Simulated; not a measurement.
**Ge₃N₄: Ge-73 NMR of the central transition**

Cell: a computed structure from the Materials Project (it need not be an observed phase), taken as it stands.

Space group P31c (No. 159); a = 8.2234, c = 5.9460 Å, γ = 120.00°.

```csv
site,Wyckoff,site symmetry,x,y,z
Ge1,6c,1,0.1676,0.2534,0.0237
Ge2,6c,1,0.4886,0.5710,0.7269
N13,6c,1,0.6801,0.9968,0.7702
N15,6c,1,0.6116,0.6564,0.9992
N20,2a,3..,0.0000,0.0000,0.0244
N26,2b,3..,0.6667,0.3333,0.1655
```

One atom of each set is listed.

Computed with an electronic-structure code: DFT, PBE, plane waves and PAW, scalar-relativistic, 420 eV cutoff, Γ-centred 4×4×5 k-points, Fermi–Dirac smearing 0.02 eV.

Ge-73 has I = 9/2 and Q = -196.0 mb (Pyykkö 2018); at 9.4 T its Larmor frequency is ν₀ = 14.0 MHz. Only the quadrupole interaction is simulated: positions count from each site's isotropic chemical shift, and shift anisotropy, dipolar and J coupling are left out.

Problem. What does the Ge-73 spectrum (static powder) show for each site?

Solution. 

| site | first shell | C_Q (MHz) | η | P_Q (MHz) | δ_QIS (ppm) | breadth (kHz) |
| --- | --- | --- | --- | --- | --- | --- |
| Ge1 | 4 N at 1.83–1.85 Å | -11.8 | 0.90 | 13.3 | -1257 | 132 |
| Ge2 | 4 N at 1.84–1.85 Å; also 1 N at 3.05 Å | 17.1 | 0.91 | 19.3 | -2637 | 276 |

δ_QIS = −(ν_Q²/30ν₀²)[I(I+1) − 3/4](1 + η²/3) × 10⁶ ppm with ν_Q = 3|C_Q|/[2I(2I−1)]; it falls as 1/B₀² in ppm, and the breadth as 1/B₀ in kHz.

At this cell the PBE pressure is 6 GPa, so with PBE the cell would grow if it were relaxed. The entry's cell may itself be off.

Run time: the run behind this (28 atoms in its input) took 97 s of wall time on one thread of Intel Xeon Platinum 8259CL (Skylake/Cascade Lake). The command was `dft run input.yaml --threads 1 --pin off --max-ram 2560MiB --backend cpu --events-out ev --progress --plain --runs-dir out`. The host was shared with other jobs. The program was a development build.
